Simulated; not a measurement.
**SrFe2As2**

The computed numbers are results of r²SCAN, scalar-relativistic (collinear spin) in a plane-wave PAW code at 500 eV, 8×8×8 k-mesh, Gaussian smearing of 0.05 eV; PAW files: the program's generated set soft_2.

```cif
data_structure
_symmetry_space_group_name_H-M 'P 1'
_symmetry_Int_Tables_number 1
_cell_length_a 7.0161
_cell_length_b 7.0161
_cell_length_c 3.8918
_cell_angle_alpha 73.898
_cell_angle_beta 73.898
_cell_angle_gamma 32.204
_cell_volume 97.75
loop_
_atom_site_label
_atom_site_type_symbol
_atom_site_fract_x
_atom_site_fract_y
_atom_site_fract_z
_atom_site_occupancy
Sr1 Sr 0.00000 0.00000 0.00000 1
Fe1 Fe 0.75000 0.75000 0.75000 1
Fe2 Fe 0.25000 0.25000 0.25000 1
As1 As 0.36767 0.36767 0.63233 1
As2 As 0.63233 0.63233 0.36767 1
```

The chain of runs began from a cell as deposited in COD, expanded in volume.

```json
{
 "Space group": "I4/mmm (No. 139)",
 "Volume": "19.55 Å³/atom",
 "Band gap": "zero (metallic)",
 "Magnetic state": "ferromagnetic",
 "Site spin moments": "Fe 2.99 μB",
 "Spin moment of the cell": "6.17 μB",
 "Bader charges": "Sr 1.41; Fe 0.50; As -1.21 e",
 "Bulk modulus (Birch–Murnaghan)": "67 GPa"
}
```

Estimate the density of states at the Fermi level at this level of theory (r²SCAN).

0.48 states/(eV·atom).

**The experiment.** The Crystallography Open Database holds a cell as deposited of tetragonal SrFe2As2 (space group I4/mmm), temperature not stated (2008): a, c = 3.924, 12.364 Å, 19.04 Å³/atom.

**Comparison.** The computed cell (3.892, 12.908 Å, 19.55 Å³/atom) differs from the database's by +2.7 % in volume, about +0.9 % in length. The axes miss by −0.8 %, +4.4 %, so errors cancel in the volume. The static lattice lacks zero-point motion and thermal expansion, roughly 1.0 to 2.4 % in volume at 300 K (room temperature assumed) by Grüneisen's rule, γ·3k_BT/(B0·V0) with γ of 1 to 2.5, so this level's own overestimate is larger than the figure, nearer 3.6 to 5.1 %.

The run wasn't fully tested for a lower electronic state. Site moments are of spin, integrated over atomic spheres.

Cost: 5 of the runs behind this (inputs of 5 atoms) took 92 s to 2.5 min of wall time each (median 1.8 min), on 4 threads of Arm Neoverse V2. Launch command: `dft run input.yaml --threads 4 --pin off --max-ram 7168MiB --backend cpu --events-out ev --progress --plain --runs-dir out`. The hosts were shared with other jobs. The program was a development build.
